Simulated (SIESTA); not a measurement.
The system is SiO2 (Cristobalite).

```
Si O
1.0
     4.98200    0.00000    0.00000
     0.00000    4.98200    0.00000
     0.00000    0.00000    6.96300
Si O
4 8
Direct
  0.79897 0.20103 0.75000
  0.70103 0.70103 0.50000
  0.20103 0.79897 0.25000
  0.29897 0.29897 0.00000
  0.10347 0.23989 0.82187
  0.26011 0.60347 0.07187
  0.89653 0.76011 0.32187
  0.73989 0.39653 0.57187
  0.60347 0.26011 0.92813
  0.76011 0.89653 0.67813
  0.39653 0.73989 0.42813
  0.23989 0.10347 0.17813
```

Base run:

- Program: SIESTA 5.4.2
- Functional: PBEsol
- Potentials or basis: PseudoDojo 0.4 standard (PBEsol files)
- Basis: DZP (energy shift 0.003 Ry)
- Grid cutoff: 800 Ry
- Energy shift: 0.003 Ry
- k mesh: 6 × 6 × 4
- Occupations: fermi-dirac, width 0.05 eV
- Spin: no spin polarisation

Its results: band gap on the k mesh 6.04 eV, direct; pressure 6.0 GPa; largest force 0.643 eV/Å.

Task: The run is repeated on the same cell with these changes: functional from PBEsol to PBE; potentials or basis from PseudoDojo 0.4 standard (PBEsol files) to PseudoDojo 0.4 standard (PBE files). What comes out?

Result: Band gap on the k mesh 6.09 eV, direct; pressure 8.5 GPa; largest force 0.766 eV/Å.

Caveats: the cell was measured hot, at 340 K; the basis of atomic orbitals isn't converged, which shifts pressures, moduli and gaps.

Wall-clock times with 12 atoms in the input: PBEsol band structure, 2.5 min; PBE band structure, 2.6 min. They ran on one thread of Arm Neoverse V1. Launch command: `siesta < SiO2.fdf > SiO2.out 2>&1`. The times give a sense of scale, and aren't a controlled comparison. The hosts were shared with other jobs, which can slow a run.
